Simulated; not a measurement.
# ReSe2 (P-1): notebook

One crystal, ReSe2, is run at these levels: LDA, PBEsol+D4; tasks: relaxation of cell and atoms.

Program: an electronic-structure code. These are calculated values, not measurements. Logs are shortened: lines on timing, memory, paths and dates and some standing lists are left out, and cuts for length are marked.

**1. The crystal as given**

The typed cell holds 12 atoms: a = 6.606 Å, b = 6.720 Å, c = 6.727 Å, α = 91.82°, β = 104.93°, γ = 118.93°.

**2. Relaxation of cell and atoms, LDA**

input.yaml

```yaml
crystal:
  lattice:
    - [6.6065, 0.0, 0.0]
    - [-3.2505440691, 5.881070261, 0.0]
    - [-1.7331874072, -1.2020717223, 6.3879812794]
  atoms:
    - { symbol: Re, position: [0.2526, 0.6973, 0.5057] }
    - { symbol: Re, position: [0.7474, 0.3027, 0.4943] }
    - { symbol: Re, position: [0.6962, 0.698, 0.5063] }
    - { symbol: Re, position: [0.3038, 0.302, 0.4937] }
    - { symbol: Se, position: [0.0107, 0.8779, 0.2911] }
    - { symbol: Se, position: [0.9893, 0.1221, 0.7089] }
    - { symbol: Se, position: [0.017, 0.638, 0.778] }
    - { symbol: Se, position: [0.983, 0.362, 0.222] }
    - { symbol: Se, position: [0.5125, 0.64, 0.7772] }
    - { symbol: Se, position: [0.4875, 0.36, 0.2228] }
    - { symbol: Se, position: [0.5107, 0.8779, 0.2911] }
    - { symbol: Se, position: [0.4893, 0.1221, 0.7089] }
hamiltonian:
  xc: lda
  pseudopotentials: { kind: paw }
kpoints:
  mp_grid: { grid: [5, 5, 4] }
scf:
  occupations: { method: fermi_dirac, width: 0.05 }
output:
  forces: true
  stress: true
  write_density: true
  write_potential: true
  elf: true
  volumetric_format: npy
relax:
  f_tol: 0.01
  max_steps: 40
  cell: { stress_tol: 0.05 }
```

Potentials or basis: built-in PAW.

Run with:

```
> dft run input.yaml --threads 2 --pin off --max-ram 5120MiB --backend cpu --events-out ev --progress --plain --runs-dir out
```

The log of the run:

```text
Warning: RAYON_NUM_THREADS=2 ignored (pool sized by the plan → 2); use --threads N
Engine: dft, aarch64-unknown-linux-gnu
Pseudopotentials: kind: paw
Pseudopotential: Re, paw, valence charge 15, recommended cutoff 420 eV (normal), Re.paw
Pseudopotential: Se, paw, valence charge 16, recommended cutoff 420 eV (normal), Se.paw
Functional definition: SPW92
  exchange = slater_x
  correlation = pw_c
Crystal: 12 atoms, lattice volume = 248.194 Å³
Basis set: ecut = 420 eV, 4849 PW (Γ)
Bands: 113, of which v1, the nominal top of the filled ones, is band 94 counted from 1 (93 counted from 0)
Symmetry: 2 space group operations
Space group: P-1 (ITA 2), of the structure as read, at distance tolerance 6.3e-5 Å
k-points: 51 of 100
Non-local potential: Re, projectors of the file, l = 0: 3, l = 1: 2, l = 2: 2, l = 3: 1
Non-local potential: Se, projectors of the file, l = 0: 2, l = 1: 2, l = 2: 3, l = 3: 1
PAW form: soft (Blöchl's): semilocal exchange-correlation on the pseudo side does not see the compensation charge
PAW frozen core: Re, regenerated for the run's functional, and the local potential with it (the file was generated under x = pbe(κ = 0.804, μ = 0.2195149727645171), c = pbe(β = 0.06672455060314922))
PAW frozen core: Se, regenerated for the run's functional, and the local potential with it (the file was generated under x = pbe(κ = 0.804, μ = 0.2195149727645171), c = pbe(β = 0.06672455060314922))
PAW one-centre angular grid: Re, 590 points (default); XC on 64 Gauss nodes
PAW one-centre angular grid: Se, 590 points (default); XC on 64 Gauss nodes
Initial density: superposition of atomic densities (neutral atoms: chi_scale 0, normalization atom), corrected by the library's trained network
Initial wavefunctions: pseudopotential atomic-orbital guess
Functional: x = slater, c = lda
SCF iter   1: F=—  HF=-85500.555445 eV  |F-HF|=—  |Δ(HF+E_count)|=         —  Δρ=8.06e-3  dr2=7.42e-2  ethr=1.77e-3  ⟨swp⟩=6.0  Hψ=19865  notcnv=0  defer=21
preconditioner: auto → Resta (q_TF=auto, 2.605 Å⁻¹)  ε∞=6.3  [insulator: Δε(μ)=0.723 eV  Ē_g=8.919 eV  σ=0.050 eV  W_gap=1.00  n_scr=74 (ndim 8)  ℏωp=20.5 eV  f_vac=0.080  D(μ)=0.00/eV (n_scr^D=0)  ε∞_Penn≈6.3]
SCF iter   2: F=—  HF=-85500.544270 eV  |F-HF|=—  |Δ(HF+E_count)|=   1.12e-2  Δρ=4.45e-3  dr2=2.22e-2  ethr=3.95e-5  ⟨swp⟩=2.0  Hψ=6872  notcnv=0  defer=185
SCF iter   3: F=—  HF=-85500.542484 eV  |F-HF|=—  |Δ(HF+E_count)|=   1.79e-3  Δρ=1.50e-3  dr2=1.21e-2  ethr=1.18e-5  ⟨swp⟩=2.0  Hψ=7387  notcnv=0  defer=185
SCF iter   4: F=—  HF=-85500.540945 eV  |F-HF|=—  |Δ(HF+E_count)|=   1.54e-3  Δρ=4.67e-4  dr2=9.73e-4  ethr=6.41e-6  ⟨swp⟩=2.0  Hψ=6378  notcnv=0  defer=185
SCF iter   5: F=—  HF=-85500.540868 eV  |F-HF|=—  |Δ(HF+E_count)|=   7.72e-5  Δρ=2.27e-4  dr2=2.70e-4  ethr=5.17e-7  ⟨swp⟩=2.0  Hψ=6637  notcnv=0  defer=185
SCF iter   6: F=—  HF=-85500.540846 eV  |F-HF|=—  |Δ(HF+E_count)|=   2.24e-5  Δρ=7.26e-5  dr2=1.93e-5  ethr=1.44e-7  ⟨swp⟩=2.0  Hψ=6174  notcnv=0  defer=185
SCF iter   7: F=—  HF=-85500.540654 eV  |F-HF|=—  |Δ(HF+E_count)|=   1.91e-4  Δρ=2.86e-5  dr2=3.68e-6  ethr=1.03e-8  ⟨swp⟩=2.0  Hψ=9217  notcnv=0  defer=218
SCF iter   8: F=—  HF=-85500.540655 eV  |F-HF|=—  |Δ(HF+E_count)|=   1.89e-7  Δρ=8.43e-6  dr2=3.23e-7  ethr=1.96e-9  ⟨swp⟩=2.1  Hψ=7669  notcnv=0  defer=218
SCF iter   9: F=-85500.540655 eV  HF=-85500.540655 eV  |F-HF|=2.27e-8  |Δ(HF+E_count)|=   8.02e-9  Δρ=2.98e-6  dr2=3.89e-8  ethr=5.32e-11  ⟨swp⟩=8.8  Hψ=38942  notcnv=0
[... 118 lines left out ...]
Free energy (F): -85501.710716 eV
Harris-Foulkes:  -85501.710716 eV  (|F-HF|=1.46e-11)
Internal energy: -85501.710710 eV  (E = F + TS)
E sigma→0 (E₀):  -85501.710713 eV
Entropy (-TS):   -0.000006 eV (-0.001 meV/atom)
Fermi energy:    13.009374 eV
--- Per-component energies (eV) ---
  E_band       = -3551.640127
  E_kinetic    = 3132.082831
  E_local      = -25507.830980  (includes V_loc(G=0)·N_el)
  E_nonlocal   = -4487.245640
  E_hartree    = 12108.550755
  E_xc         = -2437.565058
  E_vxc        = -2013.910134  (∫ρ·V_xc dr)
  E_paw        = -48227.240853  (= ΣΔE_a)
  E_vpaw       = 1108.167236  (= ΣTr[D̂ρ^β])
  E_aug_tail   = -0.005143  (compensation charges beyond the density's cutoff)
  E_ewald      = -20101.471824
  E_core_change = 19.015203  (= ΣΔE_core)
  E_smearing   = -0.000006  (= −TS)
  E_closure    = 0.000000  (closes the sum)
  Σ components = -85501.710716   (vs F -85501.710716, Δ=0.00e0)
--- Forces (eV/Å), atoms counted from 1 ---
  atom   1  Re    -0.00030924     0.00306480     0.00038349
  atom   2  Re     0.00030924    -0.00306480    -0.00038349
  atom   3  Re     0.00379204    -0.00043013     0.00246340
  atom   4  Re    -0.00379204     0.00043013    -0.00246340
  atom   5  Se    -0.00040453    -0.00033537    -0.00018278
  atom   6  Se     0.00040453     0.00033537     0.00018278
  atom   7  Se    -0.00003147     0.00060393     0.00395090
  atom   8  Se     0.00003147    -0.00060393    -0.00395090
  atom   9  Se    -0.00117077     0.00230368    -0.00011827
  atom  10  Se     0.00117077    -0.00230368     0.00011827
  atom  11  Se    -0.00120449    -0.00053260     0.00138095
  atom  12  Se     0.00120449     0.00053260    -0.00138095
  max |Σ_I F_I| component: 0.00e0 eV/Å
--- Stress (GPa, compression-positive) ---
        0.002738      -0.001074       0.001740
       -0.001074       0.001477      -0.005422
        0.001740      -0.005422      -0.001935
  P = ⅓ Tr σ = 0.0008 GPa (0.008 kbar)
--- Band table (eV; the first three rows and the last of 51) ---
  k-point 0: bands = ["-67.5799", "-67.5478", "-67.5457", "-67.5447", "-35.7016", "-35.7002", "-35.6971", "-35.6969", "-35.6891", "-35.6889", "-35.6815", "-35.6798", "-35.6745", "-35.6744", "-35.6469", "-35.6461", "-35.6417", "-35.6415", "-35.6183", "-35.6175", "-35.6063", "-35.6058", "-35.5917", "-35.5917", "-35.4430", "-35.4427", "-35.4346", "-35.4344", "-35.3942", "-35.3938", "-35.3757", "-35.3751", "-35.3614", "-35.3611", "-35.0981", "-35.0978", "-35.0964", "-35.0961", "-35.0468", "-35.0449", "-35.0421", "-35.0416", "-35.0234", "-35.0234", "-29.7171", "-29.6785", "-29.6343", "-29.5541", "-29.4772", "-29.4748", "-29.4657", "-29.3998", "-29.3770", "-29.3396", "-29.2687", "-29.2380", "-2.8454", "-1.3207", "-0.9760", "-0.8240", "-0.6178", "-0.4545", "-0.1917", "-0.1540", "5.3729", "5.5601", "5.6274", "5.6678", "6.9025", "7.1610", "7.2713", "7.4507", "7.7924", "8.2577", "8.7110", "8.8457", "8.9377", "9.0483", "9.1163", "9.3745", "9.6709", "9.7973", "10.1145", "10.2478", "10.4212", "10.7769", "10.9427", "11.0112", "11.2808", "11.4011", "11.9247", "12.1436", "12.2916", "12.4104", "13.7764", "14.3487", "14.3498", "14.4470", "14.5425", "14.7402", "15.2204", "15.2321", "15.3752", "15.8859", "15.9447", "15.9841", "16.1327", "16.5192", "16.9331", "17.0539", "17.6634", "17.9307", "18.3993"]
  k-point 1: bands = ["-67.5799", "-67.5478", "-67.5457", "-67.5447", "-35.7016", "-35.7002", "-35.6971", "-35.6968", "-35.6891", "-35.6889", "-35.6812", "-35.6801", "-35.6745", "-35.6744", "-35.6469", "-35.6461", "-35.6417", "-35.6415", "-35.6183", "-35.6175", "-35.6062", "-35.6058", "-35.5917", "-35.5917", "-35.4430", "-35.4427", "-35.4346", "-35.4344", "-35.3942", "-35.3938", "-35.3757", "-35.3751", "-35.3614", "-35.3611", "-35.0981", "-35.0978", "-35.0964", "-35.0961", "-35.0468", "-35.0449", "-35.0421", "-35.0416", "-35.0234", "-35.0234", "-29.7171", "-29.6785", "-29.6343", "-29.5541", "-29.4772", "-29.4748", "-29.4657", "-29.3998", "-29.3770", "-29.3396", "-29.2687", "-29.2380", "-2.7515", "-1.4469", "-0.9597", "-0.8310", "-0.6488", "-0.4855", "-0.2034", "-0.1412", "5.4193", "5.5139", "5.5756", "6.0142", "7.0060", "7.0986", "7.2747", "7.6006", "7.8073", "8.2644", "8.7462", "8.8419", "8.9261", "9.0627", "9.2204", "9.2747", "9.6071", "9.7029", "9.8507", "10.1505", "10.2010", "10.7334", "10.9832", "11.0303", "11.2729", "11.5763", "11.8753", "12.1437", "12.2207", "12.3785", "13.6693", "14.2553", "14.3442", "14.4391", "14.5487", "14.6930", "15.1725", "15.4568", "15.5052", "15.6046", "16.0472", "16.1018", "16.1926", "16.2530", "17.0955", "17.1989", "17.3758", "17.6625", "18.8025"]
  k-point 2: bands = ["-67.5799", "-67.5478", "-67.5457", "-67.5447", "-35.7016", "-35.7002", "-35.6971", "-35.6968", "-35.6891", "-35.6889", "-35.6808", "-35.6805", "-35.6745", "-35.6743", "-35.6469", "-35.6461", "-35.6417", "-35.6415", "-35.6183", "-35.6175", "-35.6062", "-35.6058", "-35.5917", "-35.5917", "-35.4430", "-35.4427", "-35.4346", "-35.4344", "-35.3942", "-35.3938", "-35.3757", "-35.3751", "-35.3614", "-35.3611", "-35.0981", "-35.0978", "-35.0964", "-35.0961", "-35.0468", "-35.0449", "-35.0421", "-35.0416", "-35.0234", "-35.0234", "-29.7171", "-29.6785", "-29.6343", "-29.5541", "-29.4772", "-29.4748", "-29.4657", "-29.3998", "-29.3770", "-29.3396", "-29.2687", "-29.2380", "-2.6322", "-1.6148", "-0.9167", "-0.8629", "-0.5876", "-0.5864", "-0.2140", "-0.1338", "5.4199", "5.4566", "5.5433", "6.5923", "7.1236", "7.1412", "7.3204", "7.3861", "7.8705", "8.2394", "8.7011", "8.8285", "8.8960", "9.0019", "9.3339", "9.3390", "9.3510", "9.5958", "9.7892", "9.9860", "10.1363", "10.6747", "11.0416", "11.0487", "11.3500", "11.7580", "11.8367", "11.8900", "12.1826", "12.3991", "13.6173", "14.1314", "14.3339", "14.4711", "14.5060", "14.5150", "15.1737", "15.3484", "15.5122", "15.9314", "15.9830", "16.1465", "16.2672", "16.4072", "16.7216", "17.1414", "17.7692", "17.9752", "18.5559"]
  k-point 50: bands = ["-67.5784", "-67.5527", "-67.5476", "-67.5394", "-35.7016", "-35.7002", "-35.6971", "-35.6968", "-35.6891", "-35.6889", "-35.6812", "-35.6800", "-35.6745", "-35.6743", "-35.6470", "-35.6462", "-35.6417", "-35.6415", "-35.6183", "-35.6175", "-35.6062", "-35.6058", "-35.5917", "-35.5916", "-35.4431", "-35.4427", "-35.4346", "-35.4344", "-35.3942", "-35.3938", "-35.3757", "-35.3751", "-35.3614", "-35.3611", "-35.0981", "-35.0978", "-35.0965", "-35.0961", "-35.0468", "-35.0449", "-35.0421", "-35.0416", "-35.0234", "-35.0234", "-29.7047", "-29.6702", "-29.5766", "-29.5471", "-29.5141", "-29.4882", "-29.4747", "-29.4442", "-29.3905", "-29.2932", "-29.2794", "-29.2439", "-2.3409", "-1.3409", "-1.2026", "-0.9894", "-0.9523", "-0.5260", "-0.3373", "-0.0949", "5.8902", "6.1078", "6.3462", "6.6325", "6.7019", "7.0999", "7.3657", "7.7310", "7.8918", "7.9037", "8.2627", "8.3963", "8.6252", "8.9227", "9.1100", "9.2705", "9.4614", "9.6514", "9.9909", "10.0887", "10.3100", "10.4422", "10.7630", "10.9679", "11.0674", "11.2327", "11.3511", "11.6164", "11.9220", "12.3753", "13.6783", "14.1106", "14.2026", "14.4174", "14.5085", "14.5571", "14.6635", "14.9086", "15.1106", "15.5492", "15.7185", "16.0757", "16.3670", "16.6113", "18.0529", "18.2565", "18.5890", "18.8894", "19.8323"]
--- Relaxed structure (8 steps of the walk, 7 accepted, 1 SCFs on fresh bases) ---
  F+E_penalty+E_count = -85501.71071644 eV   max|allowed force component| = 3.951e-3 eV/Å   (the final SCF, on the basis selected at the relaxed cell)
  cell:  # Å, volume = 242.1827 Å³
    - [6.53773202591514, -0.06634799316050434, 0.06148702914075108]
    - [-3.275771326974474, 5.8646016445553935, -0.22882789521139177]
    - [-1.6436209462616558, -1.3903178253883053, 6.384844933568927]
  atoms:
    - { symbol: Re, position: [0.25231387209337514, 0.683710381643148, 0.5094319704230205] }
    - { symbol: Re, position: [0.7476861279066249, 0.3162896183568522, 0.4905680295769798] }
    - { symbol: Re, position: [0.6975183945673049, 0.709637860497053, 0.5027438905132398] }
    - { symbol: Re, position: [0.3024816054326951, 0.29036213950294715, 0.4972561094867604] }
    - { symbol: Se, position: [0.013458716975370502, 0.8490673873518321, 0.30571844333110293] }
    - { symbol: Se, position: [0.9865412830246296, 0.15093261264816818, 0.6942815566688971] }
    - { symbol: Se, position: [0.022456534934520045, 0.6812698824948386, 0.7618308427737894] }
    - { symbol: Se, position: [0.97754346506548, 0.3187301175051614, 0.23816915722621065] }
    - { symbol: Se, position: [0.5264545703298122, 0.6395128325616453, 0.7952916513217373] }
    - { symbol: Se, position: [0.47354542967018776, 0.360487167438355, 0.20470834867826293] }
    - { symbol: Se, position: [0.49614452700568823, 0.87595731784855, 0.2776845856186443] }
    - { symbol: Se, position: [0.5038554729943118, 0.12404268215145005, 0.7223154143813557] }
```

It took 6.5 min on 2 threads of Arm Neoverse V2, shared host; peak memory 1.2 GiB.

What came out:

| Quantity | Value |
| --- | --- |
| Free energy | -85501.7107 eV |
| Relaxed volume | 20.18 Å³/atom |
| Relaxed cell | a = 6.538 Å, b = 6.721 Å, c = 6.738 Å, α = 95.36°, β = 103.47°, γ = 119.77° |
| Space group after relaxing (to 0.05 Å) | P-1 (No. 2) |
| Energy gained by relaxing | 97.5 meV/atom |
| Ionic steps | 8 |
| Pressure after relaxing | 0.0 GPa |
| Largest force after relaxing | 0.005 eV/Å |
| Band gap on the k mesh | 1.02 eV, indirect (least direct gap 1.12 eV) |

Forces in eV/Å, atoms in the order of the input:
```
Re   0.000  0.003  0.000
Re   0.000 -0.003  0.000
Re   0.004  0.000  0.002
Re  -0.004  0.000 -0.002
Se   0.000  0.000  0.000
Se   0.000  0.000  0.000
Se   0.000  0.001  0.004
Se   0.000 -0.001 -0.004
Se  -0.001  0.002  0.000
Se   0.001 -0.002  0.000
Se  -0.001 -0.001  0.001
Se   0.001  0.001 -0.001
```

Step by step:
```csv
step,energy change (eV),largest force (eV/Å),volume (Å³)
1,0.0000,2.2815,248.19
2,-1.0167,1.2738,238.81
3,-1.1567,0.2122,244.40
4,-1.1673,0.1607,242.76
5,-1.1711,0.0467,241.70
6,-1.1716,0.0254,242.09
7,-1.1717,0.0046,242.18
8,-1.1701,0.0045,242.18
```

Final structure:
```xyz
12
Lattice="6.5377 -0.0663 0.0615 -3.2758 5.8646 -0.2288 -1.6436 -1.3903 6.3848" Properties=species:S:1:pos:R:3 pbc="T T T"
Re   -1.4274    3.2847    3.1117
Re    3.0458    1.1233    3.1058
Re    1.4093    3.4165    3.0904
Re    0.2091    0.9914    3.1271
Se   -3.1958    4.5535    1.7585
Se    4.8142   -0.1456    4.4590
Se   -3.3370    2.9347    4.7097
Se    4.9554    1.4732    1.5078
Se    0.0398    2.6099    4.9638
Se    1.5786    1.7981    1.2537
Se   -0.0822    4.7182    1.6030
Se    1.7005   -0.3102    4.6145
```

Caveat: odd divisions of the mesh miss points on the zone boundary, where band edges often lie, so the gap on the mesh can be too wide; the plane-wave basis is chosen anew once the cell has moved, so the energies of steps on either side of that aren't comparable; spin-orbit coupling is left out, which moves the levels of the heavy elements; the PAW data sets come from PBE, with cores solved anew for the run's functional, which leaves a small shift of forces and pressure. Zero-point motion and thermal expansion aren't in these numbers.

**3. Relaxation of cell and atoms, PBEsol+D4**

Changes to input.yaml since step 2:

```diff
@@ -19,4 +19,5 @@
 hamiltonian:
-  xc: lda
+  xc: pbesol
   pseudopotentials: { kind: paw }
+  dispersion: d4
 kpoints:
@@ -28,6 +29,2 @@
   stress: true
-  write_density: true
-  write_potential: true
-  elf: true
-  volumetric_format: npy
 relax:
```

Potentials or basis: built-in PAW.

Run with:

```
> dft run input.yaml --threads 2 --pin off --max-ram 5120MiB --backend cpu --events-out ev --progress --plain --runs-dir out
```

Run time: 5.8 min. Hardware: 2 threads of Arm Neoverse V2, shared host; peak memory 1.3 GiB.

The run converged. Its results:

```
Free energy                            : -86350.9607 eV
Relaxed volume                         : 19.78 Å³/atom
Relaxed cell                           : a = 6.546 Å, b = 6.724 Å, c = 6.623 Å, α = 95.78°, β = 103.74°, γ = 119.80°
Space group after relaxing (to 0.05 Å) : P-1 (No. 2)
Energy gained by relaxing              : 102.8 meV/atom
Ionic steps                            : 8
Pressure after relaxing                : 0.0 GPa
Largest force after relaxing           : 0.003 eV/Å
Band gap on the k mesh                 : 0.89 eV
```

Forces in eV/Å, atoms in the order of the input:
```
Re   0.002 -0.001  0.002
Re  -0.002  0.001 -0.002
Re   0.001 -0.001 -0.002
Re  -0.001  0.001  0.002
Se  -0.001 -0.002 -0.001
Se   0.001  0.002  0.001
Se  -0.001 -0.001  0.001
Se   0.001  0.001 -0.001
Se   0.000  0.002  0.000
Se   0.000 -0.002  0.000
Se   0.000  0.002 -0.002
Se   0.000 -0.002  0.002
```

The path:
| step | energy change (eV) | largest force (eV/Å) | volume (Å³) |
| --- | --- | --- | --- |
| 1 | 0.0000 | 2.5674 | 248.19 |
| 2 | -1.0750 | 1.2090 | 237.95 |
| 3 | -1.2206 | 0.1795 | 239.15 |
| 4 | -1.2321 | 0.1509 | 237.35 |
| 5 | -1.2355 | 0.0575 | 237.39 |
| 6 | -1.2367 | 0.0181 | 237.17 |
| 7 | -1.2367 | 0.0032 | 237.30 |
| 8 | -1.2338 | 0.0030 | 237.30 |

Final structure:
```cif
data_structure
_symmetry_space_group_name_H-M 'P 1'
_symmetry_Int_Tables_number 1
_cell_length_a 6.5460
_cell_length_b 6.7243
_cell_length_c 6.6229
_cell_angle_alpha 95.784
_cell_angle_beta 103.740
_cell_angle_gamma 119.804
_cell_volume 237.30
loop_
_atom_site_label
_atom_site_type_symbol
_atom_site_fract_x
_atom_site_fract_y
_atom_site_fract_z
_atom_site_occupancy
Re1 Re 0.25198 0.68359 0.50951 1
Re2 Re 0.74802 0.31641 0.49049 1
Re3 Re 0.69769 0.70982 0.50287 1
Re4 Re 0.30231 0.29018 0.49713 1
Se1 Se 0.01049 0.84582 0.30049 1
Se2 Se 0.98951 0.15418 0.69951 1
Se3 Se 0.02680 0.68630 0.76931 1
Se4 Se 0.97320 0.31370 0.23069 1
Se5 Se 0.53089 0.64440 0.80320 1
Se6 Se 0.46911 0.35560 0.19680 1
Se7 Se 0.49315 0.87303 0.27207 1
Se8 Se 0.50685 0.12697 0.72793 1
```

Caveat: odd divisions of the mesh miss points on the zone boundary, where band edges often lie, so the gap on the mesh can be too wide; the plane-wave basis is chosen anew once the cell has moved, so the energies of steps on either side of that aren't comparable; spin-orbit coupling is left out, which moves the levels of the heavy elements; the PAW data sets come from PBE, with cores solved anew for the run's functional, which leaves a small shift of forces and pressure.
